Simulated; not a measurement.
A plane-wave DFT run (scalar-relativistic PAW potentials unless the input names others): input and command.

```yaml
crystal:
  lattice:
    - [-1.8078843426, 2.7384203379, 2.7922452104]
    - [1.8078843426, -2.7384203379, 2.7922452104]
    - [1.8078843426, 2.7384203379, -2.7922452104]
  atoms:
    - { symbol: Na, position: [0.5734091143, 0.5734091143, 0.0] }
    - { symbol: "N", position: [0.1128117025, 0.1128117025, 0.0] }
    - { symbol: O, position: [0.1841578723, -0.0101104084, 0.1942682807] }
    - { symbol: O, position: [0.7956213109, -0.0101104084, 0.8057317193] }
basis:
  ecutwfc: 420
kpoints:
  mp_grid: { grid: [8, 8, 8] }
hamiltonian:
  xc: pbe
scf:
  occupations: { method: fermi_dirac, width: 0.3 }
  n_extra_bands: 0
  max_iter: 100
output:
  forces: true
  eigenvalues: true
  stress: true
relax:
  adjacent_minimum: "off"
  f_tol: 0.005
  max_steps: 80
  cell: { stress_tol: 0.05 }
```

```bash
dft run input.yaml --threads 1 --pin off --max-ram 2560MiB --backend cpu --events-out ev --progress --plain --runs-dir out
```

Q: What will the program do with this input?

A: The program refuses it, because of too few bands (scf.n_extra_bands: not typed → 0). Also changed, but not at fault: scf.occupations: {"method": "gaussian", "width": 0.02} → {"method": "fermi_dirac", "width": 0.3}. With the sound run's settings it is accepted.

Abridged log:
```
Error: inconsistent input (scf.n_extra_bands, scf.occupations.method): n_bands = 13 leaves no empty band above the 13 bands per channel that the deck's 26 electrons occupy, and the occupations search for the Fermi level (a smearing at a finite width, or tetrahedra): a level found among occupied bands alone can fill a metal as an insulator; raise scf.n_extra_bands until at least 14 bands are solved (omitted, it auto-derives to 18) (see scf.n_extra_bands in the input reference)
```